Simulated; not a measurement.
BeTe under strains and displacements

Method: DFT PBEsol, scalar-relativistic, plane waves, PAW.

Cutoff 420 eV; k points 8×8×8 on the computed 2-atom cell (Γ-centred); Gaussian smearing, width 0.02 eV; no spin polarisation.

Reference cell:

```yaml
crystal:
  lattice:
    - [0.00000, 2.77000, 2.77000]
    - [2.77000, 0.00000, 2.77000]
    - [2.77000, 2.77000, 0.00000]
  atoms:
    - { symbol: Be, position: [0.00000, 0.00000, 0.00000] }
    - { symbol: Te, position: [0.75000, 0.75000, 0.75000] }
```

Each variant moves atoms of this cell by the vectors given, if any (Å), and then applies a symmetric strain (tensor components, Cartesian axes). The reference cell isn't relaxed at this level. Energies are per atom at zero smearing, counted from the lowest variant. Pressure is positive in compression.

1. strain (xx yy zz yz xz xy, %) -0.98 -0.98 -0.98 0.00 0.00 0.00
2. no strain; moves: Be1 (0.000, 0.090, 0.000)
3. strain (xx yy zz yz xz xy, %) 0.27 0.27 0.27 1.00 -1.00 -1.00; moves: Be1 (0.017, -0.017, -0.017); Te2 (-0.017, 0.017, 0.017)
4. strain (xx yy zz yz xz xy, %) -1.99 -1.99 -1.99 0.00 0.00 0.00
5. strain (xx yy zz yz xz xy, %) 0.32 0.32 0.32 0.00 0.00 0.00

| variant | ΔE (meV/atom) | P (GPa) | largest force (eV/Å) | gap on mesh (eV) | space group |
| --- | --- | --- | --- | --- | --- |
| 1 | 15.2 | 4.41 | 0.00 | 1.67 | F-43m |
| 2 | 17.6 | 2.48 | 0.67 | 1.46 | Imm2 |
| 3 | ? | ? | ? | ? | ? |
| 4 | 37.3 | 6.94 | 0.00 | 1.58 | F-43m |
| 5 | 0.0 | 1.61 | 0.00 | 1.77 | F-43m |

Give the withheld rows.

```tsv
variant	ΔE (meV/atom)	P (GPa)	largest force (eV/Å)	gap on mesh (eV)	space group
3	16.7	2.10	0.53	1.66	R3m
```

Spin-orbit coupling is left out, which matters for the bands of heavy elements.

Time and hardware: 5 timed runs behind this (PBEsol single point; inputs of 2 atoms) took 3.6 to 9.5 s of wall time each (median 4.5 s), on one thread (processor not recorded). Launch command: `dft run input.yaml --threads 1 --pin off --max-ram 1331MiB --backend cpu --events-out ev --progress --plain --runs-dir out`. The program was a development build.
